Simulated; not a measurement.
Input and command of a calculation (plane waves; scalar-relativistic PAW potentials unless the input names others):

```yaml
crystal:
  lattice:
    - [3.5842428519, -0.0388711826, 0.2235956796]
    - [-0.0388711826, 3.7183843569, -0.0478027312]
    - [0.6448015948, -0.1378527411, 11.0362534459]
  atoms:
    - { symbol: Zn, position: [0.0205522817, -0.0430163543, 0.0193957475] }
    - { symbol: Zn, position: [0.515561631, 0.5323023903, 0.5011744051] }
    - { symbol: Cl, position: [-0.0215839666, 0.4593853705, 0.1252315681] }
    - { symbol: Cl, position: [-0.0210304259, 0.5253999827, 0.618579247] }
    - { symbol: Cl, position: [0.5367512745, 0.0105461244, 0.3617825834] }
    - { symbol: Cl, position: [0.4697492052, 0.0153824864, 0.8738364489] }
basis:
  ecutwfc: 420
kpoints:
  mp_grid: { grid: [8, 8, 2] }
hamiltonian:
  xc: pbe
  dispersion: d3bj
scf:
  occupations: { method: gaussian, width: 0.05 }
output:
  forces: true
  eigenvalues: true
  stress: true
```

```bash
dft run input.yaml --threads 2 --pin off --max-ram 2560MiB --backend cpu --events-out ev --progress --plain --runs-dir out
```

Abridged log:
```
Pseudopotentials: kind: paw
Pseudopotential: Zn, paw, valence charge 12, recommended cutoff 420 eV (normal)
Pseudopotential: Cl, paw, valence charge 7, recommended cutoff 420 eV (normal)
Functional definition: PBE
Crystal: 6 atoms, lattice volume = 146.513 Å³
Basis set: ecut = 420 eV, 2853 PW (Γ), exchange–correlation on 50×50×150 points (8 copies of the dense FFT grid, shifted against one another)
Bands: 32, of which v1, the nominal top of the filled ones, is band 26 counted from 1 (25 counted from 0)
Symmetry: 1 space group operations
Space group: P1 (ITA 1), of the structure as read, at distance tolerance 5.3e-5 Å
k-points: 68 of 128 (time reversal used)
Initial density: superposition of atomic densities (neutral atoms: chi_scale 0, normalization atom), corrected by the library's trained network
Initial wavefunctions: pseudopotential atomic-orbital guess
Functional: x = pbe(κ = 0.804, μ = 0.21951497), c = pbe(β = 0.06672455)
SCF iter   1: F=—  HF=-10963.535511 eV  |F-HF|=—  |Δ(HF+E_count)|=         —  Δρ=7.95e-4  dr2=1.94e-3  ethr=1.77e-3  ⟨swp⟩=7.5  Hψ=10574  notcnv=0
SCF iter   2: F=—  HF=-10963.535668 eV  |F-HF|=—  |Δ(HF+E_count)|=   1.57e-4  Δρ=3.81e-4  dr2=2.43e-4  ethr=3.74e-6  ⟨swp⟩=2.5  Hψ=4465  notcnv=0
SCF iter   3: F=—  HF=-10963.535724 eV  |F-HF|=—  |Δ(HF+E_count)|=   5.55e-5  Δρ=1.92e-4  dr2=6.29e-5  ethr=4.66e-7  ⟨swp⟩=2.1  Hψ=3558  notcnv=0
automatic band count: iteration 3 solves 31 bands in place of 32: the levels show a gap, and the empty bands left out lie too high to hold charge; the band table lists the bands solved (type scf.n_extra_bands for more)
SCF iter   4: F=—  HF=-10963.535728 eV  |F-HF|=—  |Δ(HF+E_count)|=   4.10e-6  Δρ=9.48e-5  dr2=1.03e-5  ethr=1.21e-7  ⟨swp⟩=2.0  Hψ=3563  notcnv=0
SCF iter   5: F=—  HF=-10963.535727 eV  |F-HF|=—  |Δ(HF+E_count)|=   6.76e-7  Δρ=3.17e-5  dr2=1.99e-6  ethr=1.98e-8  ⟨swp⟩=2.0  Hψ=3419  notcnv=0
SCF iter   6: F=—  HF=-10963.535729 eV  |F-HF|=—  |Δ(HF+E_count)|=   1.55e-6  Δρ=8.35e-6  dr2=1.22e-7  ethr=3.82e-9  ⟨swp⟩=2.9  Hψ=3923  notcnv=0
SCF iter   7: F=-10963.535729 eV  HF=-10963.535729 eV  |F-HF|=1.19e-8  |Δ(HF+E_count)|=   1.86e-7  Δρ=3.99e-6  dr2=1.61e-8  ethr=1.92e-10  ⟨swp⟩=6.2  Hψ=8461  notcnv=0
SCF 1 converged in 7 iterations: F = -10963.535729 eV  dr2 = 1.61e-8
SCF converged after 7 iterations
Free energy (F): -10963.535729 eV
Harris-Foulkes:  -10963.535729 eV  (|F-HF|=1.19e-8)
Internal energy: -10963.535729 eV  (E = F + TS)
E sigma→0 (E₀):  -10963.535729 eV
Fermi energy:    3.805826 eV
  E_disp       = -1.212492  (pairwise vdW)
--- Forces (eV/Å), atoms counted from 1 ---
  atom   1  Zn    -0.66489865    -0.30785990    -0.96330760
  atom   2  Zn     0.27441685    -0.04378628    -1.38027819
  atom   3  Cl    -0.30602321     0.50818726     0.94694449
  atom   4  Cl    -0.33700342    -0.02644486     0.58368468
  atom   5  Cl     0.01062672     0.01892264     0.89657142
  atom   6  Cl     1.02287779    -0.14901371    -0.08358419
--- Stress (GPa, compression-positive) ---
        2.850928       0.170330      -3.134737
        0.170330       0.337003       0.667292
       -3.134737       0.667292       0.742866
  P = ⅓ Tr σ = 1.3103 GPa (13.103 kbar)
```

Apart from outputs and empty bands, the input differs from a reference run on usual settings in kpoints.mp_grid.grid: [6, 6, 2] → [8, 8, 2]. The reference, at the same geometry (not necessarily relaxed), gave pressure 1.31 GPa, largest force 1.408 eV/Å, gap on the mesh 3.34 eV. This run converged in 7 SCF iterations (reference: 7) with an energy at zero smearing 0.09 meV/atom below the reference's, pressure 1.31 GPa, largest force 1.408 eV/Å, gap on the mesh 3.34 eV.

Time: 23 s on 2 threads of Arm Neoverse N1 (shared host), peak memory 0.5 GiB.